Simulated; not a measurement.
## Na2CO3, one structure, two calculations

Cell: a COD entry, its atoms then relaxed with PBE in this cell.

Space group C2/m (No. 12); a = 8.9200, b = 5.2450, c = 6.0500 Å, β = 101.35°.

| site | Wyckoff | site symmetry | x | y | z |
| --- | --- | --- | --- | --- | --- |
| Na1 | 2a | 2/m | 0.0000 | 0.0000 | 0.0000 |
| Na2 | 2c | 2/m | 0.0000 | 0.0000 | 0.5000 |
| Na3 | 4i | m | 0.6705 | 0.0000 | 0.7456 |
| C | 4i | m | 0.6651 | 0.0000 | 0.2495 |
| O7 | 8j | 1 | 0.6019 | 0.7867 | 0.2884 |
| O11 | 4i | m | 0.7909 | 0.0000 | 0.1731 |

One atom of each set is listed; the run and its k-mesh use a cell of 12 atoms with edges of 5.17, 5.17, 6.05 Å.

First run. Level of theory: DFT, PBE, plane waves and PAW, scalar-relativistic, 420 eV cutoff, Γ-centred 5×5×4 k-points, Fermi–Dirac smearing 0.02 eV.

| site | V_zz (10²¹ V/m²) | η |
| --- | --- | --- |
| Na1 | -0.43 | 0.01 |
| Na2 | 0.85 | 0.08 |
| Na3 | 0.92 | 0.14 |
| C | 2.65 | 0.00 |
| O7 | -11.71 | 0.99 |
| O11 | -12.14 | 0.95 |

Second run. The same atoms and settings, except that the gradients are read without the response of the frozen cores to their surroundings (frozen_core: stored), which the first run includes.

Task: Given the first result, estimate the second.

Result: 

| site | V_zz | η | change of V_zz |
| --- | --- | --- | --- |
| Na1 | -0.43 | 0.03 | 0.00 |
| Na2 | 0.85 | 0.09 | 0.00 |
| Na3 | 0.90 | 0.15 | -0.02 |
| C | 2.67 | 0.00 | +0.02 |
| O7 | 12.03 | 1.00 | – |
| O11 | -12.45 | 0.96 | -0.31 |

The largest change of V_zz along a kept axis is on O11, from -12.14 to -12.45. In per cent, |V_zz| changes by -2 to 0 on Na, +1 on C, +3 on O (all sites that start above 0.5, bar those whose gradient vanishes or changes sign or whose main axis turns by over 40°). On O7 the largest principal value lies along another axis in the second run, so the two V_zz can't be compared directly.

Timing: of two timed runs behind this (inputs of 12 atoms), the shorter took 9.4 s of wall time and the longer 42 s, on one thread of Intel Xeon 6975P-C (Granite Rapids). Launch command: `dft run input.yaml --threads 1 --pin off --max-ram 2560MiB --backend cpu --events-out ev --progress --plain --runs-dir out`. The hosts were shared, and the program was a development build.
